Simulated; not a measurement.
**Calculated with an electronic-structure code: K₂ZrB₂O₆, relaxation**

Input:

```yaml
crystal:
  lattice:
    - [2.681782, 4.644981, 0.0]
    - [-2.681782, 4.644981, 0.0]
    - [0.0, -3.096654, 5.928379]
  atoms:
    - { symbol: Zr, position: [0.0, 0.0, 0.0] }
    - { symbol: K, position: [0.20963, 0.20963, 0.62889] }
    - { symbol: K, position: [0.79037, 0.79037, 0.37111] }
    - { symbol: B, position: [0.4033, 0.4034, 0.21] }
    - { symbol: B, position: [0.5967, 0.5966, 0.79] }
    - { symbol: O, position: [0.25359, 0.25359, 0.21267] }
    - { symbol: O, position: [0.70549, 0.25359, 0.21267] }
    - { symbol: O, position: [0.25359, 0.70549, 0.21267] }
    - { symbol: O, position: [0.29451, 0.74641, 0.78733] }
    - { symbol: O, position: [0.74641, 0.74641, 0.78733] }
    - { symbol: O, position: [0.74641, 0.29451, 0.78733] }
  symmetry: { tolerance: 0.0003 }
kpoints:
  mp_grid: { grid: [5, 5, 5], shift: [0, 0, 0] }
magnetization:
  spin_polarized: false
scf:
  occupations: { method: fermi_dirac }
  lower_state_search: "off"
hamiltonian:
  pseudopotentials: { kind: paw }
  xc: r2scan
basis:
  ecutwfc: 500
  fft_grid_basis: typed
relax:
  max_steps: 60
  cell: { p_target: 0.0 }
output:
  forces: true
  stress: true
  eigenvalues: true
  bader: true
  populations: true
  elf: true
  write_potential: true
  volumetric_format: npy
  dos:
    e_range: [-12, 8]
    de: 0.05
    projected: { site_lists: { B: [B], K: [K], O: [O], Zr: [Zr] } }
  write_density: true
checkpoint:
  read: saved_state
```

The command:

```bash
dft run input.yaml --threads 2 --pin off --max-ram 3584MiB --backend cpu --events-out ev --progress --plain --runs-dir out
```

Origin of the cell: a database entry, scaled a little.

The smearing width isn't typed, so it takes its default of 0.1 eV.

The saved state is a converged single point of the same cell.

Steps («new basis» is an SCF on plane waves selected anew at the same cell):

```tsv
step	ΔF (meV/atom)	max force component (eV/Å)	P (GPa)	volume (Å³)	SCF iterations	step was
1	0.0	0.650	-5.71	147.70	5	accepted
2	-8.6	0.528	0.16	139.24	6	accepted
3	-10.2	0.321	0.27	141.27	6	accepted
4	-10.3	0.306	-0.28	141.99	6	accepted
5	-10.9	0.016	-0.01	141.28	6	accepted
6	-10.9	0.004	0.00	141.32	5	accepted
7	-10.6	0.004	0.02	141.32	6	new basis
```

The starting structure.

Space group R-3m (No. 166); the run's cell has a = 5.364 Å, b = 5.364 Å, c = 6.688 Å, α = 113.64°, β = 113.64°, γ = 60.00°. Shortest distances: B–O 1.40 Å, O–Zr 2.11 Å, O–O 2.42 Å, K–O 2.85 Å, B–K 3.24 Å, B–Zr 3.34 Å.

The relaxed structure.

Space group R-3m (No. 166); the run's cell has a = 5.297 Å, b = 5.297 Å, c = 6.570 Å, α = 113.77°, β = 113.77°, γ = 60.00°. Shortest distances: B–O 1.38 Å, O–Zr 2.09 Å, O–O 2.38 Å, K–O 2.80 Å, B–K 3.19 Å, B–Zr 3.30 Å.

```
CELL_PARAMETERS angstrom
2.64869 4.58766 0.00000
-2.64869 4.58766 0.00000
0.00000 -3.05844 5.81487
ATOMIC_POSITIONS crystal
Zr 0.00000 0.00000 0.00000
K 0.21009 0.21009 0.63028
K 0.78991 0.78991 0.36972
B 0.40406 0.40406 0.21218
B 0.59594 0.59594 0.78782
O 0.25452 0.25452 0.21367
O 0.70462 0.25452 0.21367
O 0.25452 0.70462 0.21367
O 0.29538 0.74548 0.78633
O 0.74548 0.74548 0.78633
O 0.74548 0.29538 0.78633
```

| Item | Value |
| --- | --- |
| Free energy lowered by | 10.6 meV/atom |
| Volume change | -4.32 % |
| Final pressure | 0.02 GPa |
| Relaxation steps listed | 7 |
| Formation energy (elements under the same functional, gases as molecules, uncorrected) | -2.849 eV/atom |
| Gap on the mesh | 4.14 eV |

Caveats: the relaxation held the start's symmetry, so the end may be a saddle point.

It ran for 110 s on 2 threads of Arm Neoverse V2, with other jobs on the host, peak memory 0.85 GiB, from a saved density.
